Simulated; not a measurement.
Several inputs for Be2GeO4

Cell: a computed structure from the Materials Project (it need not be an observed phase), atoms as given.

Space group R-3:H (No. 148); a = 12.7621, c = 8.4426 Å, γ = 120.00°.

| site | Wyckoff | site symmetry | x | y | z |
| --- | --- | --- | --- | --- | --- |
| Be1 | 18f | 1 | 0.1245 | 0.4730 | 0.5827 |
| Be3 | 18f | 1 | 0.0197 | 0.2141 | 0.5852 |
| Ge | 18f | 1 | 0.0182 | 0.2127 | 0.2504 |
| O19 | 18f | 1 | 0.7865 | 0.2433 | 0.4080 |
| O20 | 18f | 1 | 0.0074 | 0.3356 | 0.5836 |
| O23 | 18f | 1 | 0.0949 | 0.2139 | 0.4252 |
| O24 | 18f | 1 | 0.0809 | 0.2059 | 0.7501 |

One atom of each set is listed; the run and its k-mesh use a cell of 42 atoms with edges of 7.89, 7.89, 7.89 Å.

Reference run. Computed with an electronic-structure code: DFT, PBE, plane waves and PAW, scalar-relativistic, 420 eV cutoff, Γ-centred 3×3×3 k-points, Fermi–Dirac smearing 0.02 eV.

It gives V_zz (10²¹ V/m²) O19 9.36 (η 0.93), Ge 2.47 (η 0.60), Be3 0.13 (η 0.77), among others. Each of these runs changes the input as listed (caps on SCF iterations aside):

A. basis.ecutrho_ratio: not typed → 9; accuracy: not typed → low
B. kpoints.mp_grid.grid: [3, 3, 3] → [2, 2, 2]; scf.n_extra_bands: not typed → 16; total_charge: not typed → 1

Task: How does each run end, and how far do the gradients move?

Result: 

```csv
run,O19 V_zz (η),Ge V_zz (η),Be3 V_zz (η),"largest change of a gradient tensor, all atoms",note
A,9.36 (0.93),2.47 (0.59),0.13 (0.72),0.01,converged
B,9.04 (0.85),2.13 (0.47),0.11 (0.67),3.12,converged; cell charge +1 on a uniform background; no gap left; mesh coarser than the reference's; odd number of electrons without spin polarisation
```

Run B moves them most, on O20 (V_zz from 9.35 to 7.73).

Run B changes kpoints.mp_grid.grid, scf.n_extra_bands, total_charge together, so the table can't tell their shares apart.

On the reference run: At this cell the PBE pressure is 6 GPa, so with PBE the cell would grow if it were relaxed. The entry's cell may itself be off. The largest force is 0.4 eV/Å, so the atoms aren't at the calculated equilibrium and relaxing them would move these values.

Time and hardware: 3 timed runs behind this (inputs of 42 atoms) took 29 to 51 s of wall time each, on one thread of Arm Neoverse V2. Launch command: `dft run input.yaml --threads 1 --pin off --max-ram 2560MiB --backend cpu --events-out ev --progress --plain --runs-dir out`. The hosts were shared, so the times are rough. The program was a development build.
